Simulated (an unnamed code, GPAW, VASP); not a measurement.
**MgSe: programs and potentials compared**

```
Se Mg
1.0
     0.00000    2.72550    2.72550
     2.72550    0.00000    2.72550
     2.72550    2.72550    0.00000
Se Mg
1 1
Direct
  0.50000 0.50000 0.50000
  0.00000 0.00000 0.00000
```

Alike in all runs: task single point; functional PBEsol; k mesh 8 × 8 × 8; occupations gaussian, width 0.02 eV; no spin polarisation; no spin-orbit coupling. Pressure is positive in compression and, in plane waves, holds the error of the finite cutoff.

| program and potentials | plane-wave cutoff (eV) | notes | band gap (eV) | pressure (GPa) |
| --- | --- | --- | --- | --- |
| GPAW, PAW data sets generated for this functional | 800 | 8 valence electrons an atom on average | 1.78 | 0.00 |
| VASP, PBE PAW files Mg_pv, Se, 520 eV | 520 | potentials made for PBE; 7 valence electrons an atom on average | 1.77 | -0.01 |
| unnamed code, all-electron LAPW, scalar-relativistic | - | - | 1.77 | -0.05 |

The band gap spans 1.77 (VASP, PBE PAW files Mg_pv, Se, 520 eV) to 1.78 eV (GPAW, PAW data sets generated for this functional), with all-electron results at 1.77. The pressure spans -0.05 (unnamed code, all-electron LAPW, scalar-relativistic) to 0.00 GPa (GPAW, PAW data sets generated for this functional), with all-electron results at -0.05. Spin-orbit coupling, left out here, moves the band edges of heavy atoms. The gap is indirect and read on the mesh alone.

The functional is the same throughout but for its coding, so the spread measures potentials, basis and numerics; runs on potential files found faulty are left out.

The three runs give practically the same electronic structure for rocksalt MgSe, and the residual pressures are tiny against the stiffness of such a crystal, so the chosen cell lies essentially at the PBEsol equilibrium volume in each. This insensitivity fits the bonding: Mg gives up its 3s electrons to fill the Se 4p shell, leaving a mainly Se 4p valence band below empty states with cation character. The Mg 2s and 2p shells and the filled Se 3d shell lie well below these bands and take little part in bonding, which probably explains why different core-valence partitions and potentials made for a related functional do so little harm.

Agreement on the gap confirms the PBEsol value, not the measurable quasiparticle gap, which a semilocal functional normally underestimates because it lacks the derivative discontinuity of the exchange-correlation potential. Nor does the near-zero pressure establish that rocksalt is favoured over the tetrahedrally coordinated polymorphs, which would take a comparison of total energies.

Run times:

|  | GPAW | VASP | unnamed code |
| --- | --- | --- | --- |
| wall time | - | - | 3.7 s |
| run on | - | - | 1 thread |
| processor | - | - | Arm Neoverse V2 |
| launch command | `gpaw-setup -f PBEsol Mg Se; OMP_NUM_THREADS=1 python run.py` | `mpirun -np 1 vasp_std > vasp.out` | `dft run input.yaml --threads 1 --pin off --max-ram 3072MiB --backend cpu --events-out ev --progress --plain --runs-dir out` |

Each run was timed once on a shared host, so it is rough. A time includes anything else that the run computed. The unnamed code was a development build.
